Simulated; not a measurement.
Property card for CaMg2Bi2

Computed with DFT PBE, scalar-relativistic, plane waves, PAW.

Plane waves to 420 eV, a k mesh through Γ of 9×9×6 on the computed 5-atom cell and Gaussian smearing (0.02 eV); no spin polarisation.

The structure is relaxed at this level of theory with its symmetry kept. Whether it is the stable form of this composition wasn't checked.

Symmetry: P-3m1, No. 164, trigonal system. Conventional cell: a = 4.790 Å, b = 4.790 Å, c = 7.731 Å, α = 90.00°, β = 90.00°, γ = 120.00°. Around Ca (site symmetry -3m) lie 6 Bi at 3.33 Å. Mg (site symmetry 3m) has 4 Bi at 2.95 to 3.00 Å as nearest neighbours. Bi (site symmetry 3m) is surrounded by 4 Mg at 2.95 to 3.00 Å and 3 Ca at 3.33 Å.

| Property | Result |
| --- | --- |
| Volume per atom | 207.3 bohr³ |
| Formation energy from the elements' standard states (uncorrected) | -0.557 eV/atom |
| Kohn–Sham band gap | 0.44 eV, direct at Γ |
| Löwdin character of the top 1 eV of the valence band | Bi 6p 91 %, unprojected 8 % |
| Electron masses at the edge by Cartesian direction of the standard setting (m_e; degenerate bands sorted by energy; no spin-orbit coupling) | x: 0.040; y: 0.040; z: 0.035 |
| Hole masses at the edge by Cartesian direction of the standard setting (m_e; degenerate bands sorted by energy; no spin-orbit coupling) | x: 1.2; y: 1.2; z: 0.032 |
| Bulk modulus | 35 GPa |
| Its pressure derivative | 4.2 |
| Bader charges (e) | Ca (1 in the cell) 1.36, Mg (2 in the cell) 1.42, Bi (2 in the cell) -2.10 |

Spin-orbit coupling is left out, which matters for the bands of heavy elements.

Cost: 11 runs of about 13 core-minutes in all, on Arm Neoverse V2 (shared hosts).